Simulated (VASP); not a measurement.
The system is InTe.

```
CELL_PARAMETERS angstrom
0.00000 3.08000 3.08000
3.08000 0.00000 3.08000
3.08000 3.08000 0.00000
ATOMIC_POSITIONS crystal
In 0.00000 0.00000 0.00000
Te 0.50000 0.50000 0.50000
```

```yaml
Program: VASP 6.6.1
Task: relaxation of cell and atoms
Functional: LDA
Potentials_or_basis: VASP PAW LDA potentials, release 64 (In_d, Te)
Cutoff: 600 eV
k_mesh: 10 × 10 × 10
Occupations: gaussian, width 0.03 eV
Spin: no spin polarisation
```

At the start: pressure -1.5 GPa; volume 29.22 Å³/atom.

Question: How do energy, volume and symmetry change on relaxing?

Answer: Over 3 steps the energy falls by 3.9 meV/atom and the volume is 28.39 Å³/atom (-2.8 %); space group Fm-3m (No. 225, to 0.05 Å).

The path:
```csv
step,energy change (eV),largest force (eV/Å),pressure (GPa),volume (Å³)
1,0.0000,0.0000,-1.51,58.44
2,-0.0066,0.0000,0.62,56.14
3,-0.0078,0.0000,0.00,56.79
```

Final structure:
```
CELL_PARAMETERS angstrom
0.00000 3.05079 3.05079
3.05079 0.00000 3.05079
3.05079 3.05079 0.00000
ATOMIC_POSITIONS crystal
In 0.00000 0.00000 0.00000
Te 0.50000 0.50000 0.50000
```

The LDA cell relaxation behind this (2 atoms in its input) took 2 min of wall time on one MPI rank of Intel Xeon Platinum 8375C (Ice Lake). Command: `mpirun -np 1 vasp_std > vasp.out`. The host was shared, so the time is rough.
